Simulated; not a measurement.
**HfOs: pressure against volume**

HfOs, Pm-3m, a = 3.261 Å. The structure is a COD entry; whether it is the stable form wasn't checked. The program: PBE, PAW, 420 eV, Γ-centred 14×14×14 mesh on 2 atoms, Gaussian smearing 0.10 eV; no spin polarisation. Symmetry fixes shape and atoms, so the cell is only scaled; pressure is positive in compression.

```tsv
V (Å³/atom)	P (GPa)
15.253	?
15.773	25.53
16.293	15.66
16.813	7.21
17.333	-0.02
17.853	-6.18
18.373	-11.47
19.066	-17.33
```

Take V0 = 17.333 Å³/atom, count pressures from its P0 = -0.02 GPa, fit the third-order Birch–Murnaghan form to the other rows, and predict the missing pressure.

With the Eulerian strain f = ½[(V0/V)^(2/3) − 1] and y = (P − P0)/[3f(1 + 2f)^(5/2)], the form is the line y = B0 + 1.5 B0 (B0′ − 4) f. Rows (f, y): 0.03245, 224.3; 0.02106, 223.9; 0.01026, 223.3; -0.00976, 221.0; -0.01905, 220.8; -0.03078, 219.7. Means f = 0.0006967, y = 222.17; Σ(Δf)² = 0.003004, ΣΔfΔy = 0.2307; the slope is their ratio. y = 222.1 + 76.79 f GPa, so B0 = 222.1 GPa and B0′ = 4 + 2 × (76.79)/(3 × 222.1) = 4.23. At V = 15.253, f = 0.04448, y = 225.52 and P = 37.22 GPa. The run gave 37.09 GPa, so the fit is 0.13 GPa too high, a small miss on the scale of the series.

Spin–orbit coupling is left out, which can shift energies with elements as heavy as these.

Wall time of the runs with 2 atoms in the input, where recorded: PBE single point (7 runs), 11 to 18 s each; PBE cell relaxation, 91 s. They ran on one thread of Intel Xeon at 2.5 GHz (Skylake/Cascade Lake). Each time covers all that its run computed. The hosts were shared, and the program was a development build.
